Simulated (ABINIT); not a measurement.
Zr2CN:

```
CELL_PARAMETERS angstrom
1.64498 0.94973 5.37262
-1.64498 0.94973 5.37262
0.00000 -1.89946 5.37262
ATOMIC_POSITIONS crystal
Zr 0.25093 0.25093 0.25093
Zr 0.74907 0.74907 0.74907
N 0.50000 0.50000 0.50000
C 0.00000 0.00000 0.00000
```

The cell comes from a database or a generator and needn't be the stable form of this composition.

| Property | Result |
| --- | --- |
| Program | ABINIT 10.8.3 (patched build) |
| Task | relaxation of cell and atoms |
| Functional | LDA |
| Potentials or basis | JTH PAW LDA v2.0 |
| Cutoff | 707 eV |
| k mesh | 8 × 8 × 8 |
| Occupations | fermi-dirac, width 0.05 eV |
| Spin | no spin polarisation |

At the start: pressure -10.5 GPa; volume 12.59 Å³/atom.

Task: How do energy, volume and symmetry change on relaxing?

Result: Over 5 steps the energy falls by 18.5 meV/atom and the volume is 12.05 Å³/atom (-4.3 %); space group R-3m (No. 166, to 0.05 Å).

Step by step:
| step | energy change (eV) | largest force (eV/Å) | pressure (GPa) | volume (Å³) |
| --- | --- | --- | --- | --- |
| 1 | 0.0000 | 0.0955 | -10.50 | 50.36 |
| 2 | -0.0680 | 0.1549 | -2.84 | 48.76 |
| 3 | -0.0734 | 0.1170 | 0.19 | 48.19 |
| 4 | -0.0737 | 0.0767 | 0.09 | 48.20 |
| 5 | -0.0739 | 0.0014 | 0.00 | 48.21 |

Final structure:
```cif
data_structure
_symmetry_space_group_name_H-M 'P 1'
_symmetry_Int_Tables_number 1
_cell_length_a 5.6198
_cell_length_b 5.6198
_cell_length_c 5.6198
_cell_angle_alpha 33.522
_cell_angle_beta 33.522
_cell_angle_gamma 33.522
_cell_volume 48.21
loop_
_atom_site_label
_atom_site_type_symbol
_atom_site_fract_x
_atom_site_fract_y
_atom_site_fract_z
_atom_site_occupancy
Zr1 Zr 0.25052 0.25052 0.25052 1
Zr2 Zr 0.74948 0.74948 0.74948 1
N1 N 0.50000 0.50000 0.50000 1
C1 C 0.00000 0.00000 0.00000 1
```

Timing: the LDA cell relaxation behind this (4 atoms in its input) took 5.8 min (wall time) on 4 MPI ranks of Arm Neoverse V2. The command was `mpirun --bind-to none -np 4 abinit run.abi > log 2>&1`. The host was shared with other jobs.
